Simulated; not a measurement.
Crystal: Ti2CN.

```
Ti N C
1.0
     1.51362    0.87389    4.95553
    -1.51362    0.87389    4.95553
     0.00000   -1.74778    4.95553
Ti N C
2 1 1
Direct
  0.25077 0.25077 0.25077
  0.74923 0.74923 0.74923
  0.50000 0.50000 0.50000
  0.00000 0.00000 0.00000
```

The cell comes from a database or a generator and needn't be the stable form of this composition.

```yaml
Program: an electronic-structure code
Task: single point
Functional: PBEsol
Potentials_or_basis: built-in PAW
Cutoff: "420 eV (not typed: the program's choice for these potentials)"
k_mesh: 10 × 10 × 10
Occupations: fermi-dirac, width 0.05 eV
Spin: no spin polarisation
```

On this cell: pressure -6.7 GPa; largest force 0.102 eV/Å; band gap on the k mesh none (metal or under the smearing width).

The same run follows on a disturbed copy (atoms moved at random, drawn with an rms of 0.05 Å):

```
CELL_PARAMETERS angstrom
1.51362 0.87389 4.95553
-1.51362 0.87389 4.95553
0.00000 -1.74778 4.95553
ATOMIC_POSITIONS crystal
Ti 0.23306 0.27466 0.23657
Ti 0.74514 0.73594 0.75875
N 0.51715 0.48851 0.49478
C 0.99307 0.00968 0.01028
```

Problem. What does the disturbed cell give?

Solution. The energy (extrapolated to zero smearing) moves by +33.6 meV/atom; pressure -5.1 GPa; largest force 1.631 eV/Å; band gap on the k mesh none (metal or under the smearing width).

Forces in eV/Å, atoms in the order of the input:
```
Ti   0.655 -0.219  0.714
Ti  -0.167  0.253  0.973
N   -0.745 -0.182 -0.083
C    0.258  0.148 -1.604
```

Stress tensor (GPa, compression positive):
```
-4.66 -0.54 -0.93
-0.54 -5.73  0.99
-0.93  0.99 -4.83
```

Caveats: the PAW data sets come from PBE, with cores solved anew for the run's functional, which leaves a small shift of forces and pressure.

Run times: of two timed runs behind this (PBEsol single point; inputs of 4 atoms), the shorter needed 9.8 s of wall time and the longer 35 s, on one thread of Intel Xeon at 2.3 GHz. Launch command: `dft run input.yaml --threads 1 --pin off --max-ram 3584MiB --backend cpu --events-out ev --progress --plain --runs-dir out`. The hosts were shared, so the times are rough. The program was a development build.
